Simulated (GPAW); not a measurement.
NbTe2:

```
CELL_PARAMETERS angstrom
3.72046 0.00000 0.00000
-1.86023 3.22202 0.00000
0.00000 0.00000 7.14827
ATOMIC_POSITIONS crystal
Te 0.33333 0.66667 0.25437
Te 0.66667 0.33333 0.74563
Nb 0.00000 0.00000 0.00000
```

Measurements of this composition are mostly on another form, of space group No. 12.

```yaml
Program: GPAW 26.7.0
Task: single point
Functional: PBEsol
Potentials_or_basis: PAW data sets generated in the run's folder for this functional
Cutoff: 600 eV
Basis: pw
k_mesh: 8 × 8 × 4
Occupations: fermi-dirac, width 0.05 eV
Spin: no spin polarisation
```

On this cell: pressure -4.0 GPa; largest force 0.193 eV/Å; band gap on the k mesh none (metal or under the smearing width).

The same run follows on a disturbed copy (atoms moved at random, drawn with an rms of 0.05 Å):

```
Te Nb
1.0
     3.72046    0.00000    0.00000
    -1.86023    3.22202    0.00000
     0.00000    0.00000    7.14827
Te Nb
2 1
Direct
  0.33429 0.67666 0.25116
  0.67594 0.34340 0.74120
  0.00660 0.00327 0.99994
```

Question: What changes?

Answer: The energy (extrapolated to zero smearing) moves by +3.7 meV/atom; pressure -4.1 GPa; largest force 0.452 eV/Å; band gap on the k mesh none (metal or under the smearing width).

Forces on the atoms (eV/Å):
```
Te   0.144 -0.074 -0.021
Te  -0.021 -0.060  0.435
Nb  -0.123  0.134 -0.414
```

Stress tensor (GPa, compression positive):
```
-4.52 -0.21  0.53
-0.21 -4.58 -0.04
 0.53 -0.04 -3.30
```

Caveats: this functional lacks dispersion, which binds the layers, so the pressure and a relaxed spacing across them are unreliable (some runs).

Of two timed runs behind this (PBEsol single point; inputs of 3 atoms), the shorter took 63 s of wall time and the longer 3.5 min, on one thread of Intel Xeon Platinum 8259CL (Skylake/Cascade Lake). The hosts were shared, so the times are rough.
